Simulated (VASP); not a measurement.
# GaAs (F-43m) in VASP: a series of runs, part 2 of 2

VASP 6.6.1. Earlier steps stand in the parts before.

## Step 4: Relaxation of cell and atoms, PBEsol

INCAR

```
PREC = Accurate ; ENCUT = 600
EDIFF = 1E-7 ; ISMEAR = 0
SIGMA = 0.03 ; LREAL = False
LASPH = True ; NELM = 80
ALGO = Normal ; ISIF = 3
LWAVE = False ; LCHARG = False
GGA = PS ; IBRION = 2
NSW = 90 ; EDIFFG = -0.005
```

KPOINTS

```
regular mesh
0
Gamma
  10 10 10
```

POSCAR

```
GaAs                                    
1.0
    0.0000000000      2.8313993253      2.8313993253
    2.8313993253     -0.0000000000      2.8313993253
    2.8313993253      2.8313993253      0.0000000000
  Ga              As            
     1     1
Direct
     0.0000000000000000    0.0000000000000000    0.0000000000000000
     0.2500000000000000    0.2500000000000000    0.2500000000000000
```

Potentials or basis: VASP PAW PBE potentials, release 64 (Ga_d, As).

The run is started by

```sh
cat potpaw_PBE.64/Ga_d/POTCAR potpaw_PBE.64/As/POTCAR > POTCAR
mpirun -np 1 vasp_std > vasp.out
```

OUTCAR:

```text
PREC = Accurate
   ENCUT = 600
   EDIFF = 1E-7
   ISMEAR = 0
   LREAL = False
   LASPH = True
   NELM = 80
   ISIF = 3
   GGA = PS
   IBRION = 2
   NSW = 90
   EDIFFG = -0.005

 ion  position               nearest neighbor table
   1  0.000  0.000  0.000-   2 2.45   2 2.45   2 2.45   2 2.45
   2  0.250  0.250  0.250-   1 2.45   1 2.45   1 2.45   1 2.45

  LATTYP: Found a face centered cubic cell.
 ALAT       =     5.6627986506

  Lattice vectors:

 A1 = (   0.0000000000,   2.8313993253,   2.8313993253)
 A2 = (   2.8313993253,   0.0000000000,   2.8313993253)
 A3 = (   2.8313993253,   2.8313993253,   0.0000000000)

Analysis of symmetry for initial positions (statically):
=====================================================================
 Subroutine PRICEL returns:
 Original cell was already a primitive cell.

 Routine SETGRP: Setting up the symmetry group for a
 face centered cubic supercell.

 Subroutine GETGRP returns: Found 24 space group operations
 (whereof 24 operations were pure point group operations)
 out of a pool of 48 trial point group operations.

The static configuration has the point symmetry T_d .
[... 168 lines left out ...]
 Fermi energy:         3.9312108869

 k-point     1 :       0.0000    0.0000    0.0000
  band No.  band energies     occupation
      1     -11.0070      2.00000
      2     -11.0070      2.00000
      3     -11.0070      2.00000
      4     -10.9281      2.00000
      5     -10.9281      2.00000
      6      -8.9590      2.00000
      7       3.7586      2.00000
      8       3.7586      2.00000
      9       3.7586      2.00000
     10       4.1787      0.00000
     11       7.4482      0.00000
     12       7.4482      0.00000
     13       7.4482      0.00000
[... 354 lines left out ...]
  band No.  band energies     occupation
      1     -11.0988      2.00000
      2     -10.9711      2.00000
      3     -10.9696      2.00000
      4     -10.9459      2.00000
      5     -10.9186      2.00000
      6      -7.2263      2.00000
      7      -1.9198      2.00000
      8       1.1626      2.00000
      9       1.5069      2.00000
     10       5.5206      0.00000
     11       6.5345      0.00000
     12      10.9736      0.00000
     13      11.6323      0.00000

 [... further k-points ...]
[... 5 lines left out ...]
  --------------------------------------------------------------------------------------
  -------------------------------------------------------------------------------------
  Total       -0.0044294     -0.0044294     -0.0044294      0.0000000     -0.0000000      0.0000000
  in kB       -0.1563210     -0.1563210     -0.1563210      0.0000000     -0.0000000      0.0000000
  external PRESSURE =      -0.1563210 kB  Pullay stress =       0.0000000 kB

 VOLUME and BASIS-vectors are now :
 -----------------------------------------------------------------------------
  energy-cutoff  :      600.00
  volume of cell :       45.40
      direct lattice vectors                 reciprocal lattice vectors
     0.000000000  2.831399325  2.831399325    -0.176591128  0.176591128  0.176591128
     2.831399325  0.000000000  2.831399325     0.176591128 -0.176591128  0.176591128
     2.831399325  2.831399325  0.000000000     0.176591128  0.176591128 -0.176591128

 POSITION                                       TOTAL-FORCE (eV/Angst)
 -----------------------------------------------------------------------------------
      0.00000      0.00000      0.00000         0.000000      0.000000      0.000000
      1.41570      1.41570      1.41570        -0.000000     -0.000000     -0.000000
 -----------------------------------------------------------------------------------
    total drift:                                0.000001      0.000001      0.000001

  FREE ENERGIE OF THE ION-ELECTRON SYSTEM (eV)
  ---------------------------------------------------
  free  energy   TOTEN  =        -9.0914842075 eV

  energy  without entropy=       -9.0914842075  energy(sigma->0) =       -9.09148421

 reached required accuracy - stopping structural energy minimisation
```

OSZICAR:

```text
N       E                     dE             d eps       ncg     rms          rms(c)
DAV:   1     0.846820210752E+02    0.84682E+02   -0.99509E+03  1230   0.206E+03
DAV:   2    -0.253412740469E+01   -0.87216E+02   -0.84086E+02  1365   0.348E+02
DAV:   3    -0.917169647984E+01   -0.66376E+01   -0.65928E+01  1547   0.787E+01
DAV:   4    -0.928752266079E+01   -0.11583E+00   -0.11576E+00  1400   0.116E+01
DAV:   5    -0.928941638177E+01   -0.18937E-02   -0.18936E-02  1485   0.129E+00    0.292E+00
DAV:   6    -0.912440709081E+01    0.16501E+00   -0.27588E-01  1915   0.113E+01    0.173E+00
DAV:   7    -0.909304728218E+01    0.31360E-01   -0.68459E-02  1783   0.246E+00    0.534E-01
DAV:   8    -0.909127063225E+01    0.17766E-02   -0.96497E-03  1432   0.138E+00    0.990E-02
DAV:   9    -0.909143603239E+01   -0.16540E-03   -0.78708E-04  1527   0.396E-01    0.446E-02
DAV:  10    -0.909146336762E+01   -0.27335E-04   -0.54514E-05  1659   0.825E-02    0.240E-02
DAV:  11    -0.909148416760E+01   -0.20800E-04   -0.26494E-05  1347   0.579E-02    0.223E-03
DAV:  12    -0.909148420746E+01   -0.39857E-07   -0.84701E-07  1439   0.153E-02
   1 F= -.90914842E+01 E0= -.90914842E+01  d E =-.909148E+01
```

CONTCAR:

```text
GaAs
   1.00000000000000
     0.0000000000000000    2.8313993253000000    2.8313993253000000
     2.8313993253000000    0.0000000000000000    2.8313993253000000
     2.8313993253000000    2.8313993253000000    0.0000000000000000
  Ga              As
     1     1
Direct
     0.0000000000000000    0.0000000000000000    0.0000000000000000
     0.2500000000000000    0.2500000000000000    0.2500000000000000

  0.00000000E+00  0.00000000E+00  0.00000000E+00
  0.00000000E+00  0.00000000E+00  0.00000000E+00
```

Run time: 13 s. Hardware: 1 thread of Intel Xeon Platinum 8488C (Sapphire Rapids), shared host; peak memory 0.19 GiB.

Results:

```
Free energy             : -9.0915 eV
Pressure after relaxing : 0.0 GPa
Band gap on the k mesh  : 0.42 eV, direct
```

Final structure:
```
Ga As
1.0
     0.00000    2.83140    2.83140
     2.83140    0.00000    2.83140
     2.83140    2.83140    0.00000
Ga As
1 1
Direct
  0.00000 0.00000 0.00000
  0.25000 0.25000 0.25000
```

Levels at points of the mesh, in eV from the valence-band top:
```
           k point  band 7  band 8  band 9  band 10  band 11  band 12
(0.00, 0.00, 0.00)    0.00    0.00    0.00     0.42     3.69     3.69
(0.50, 0.00, 0.00)   -6.65   -1.14   -1.14     0.92     4.58     4.58
(0.50, 0.50, 0.00)   -6.83   -2.68   -2.68     1.36     1.57    10.09
```

Caveat: the relaxation stopped at its first step, so nothing moved; the PAW data sets were made with another functional, which shifts forces and pressure a little. A k mesh can miss the band edges.
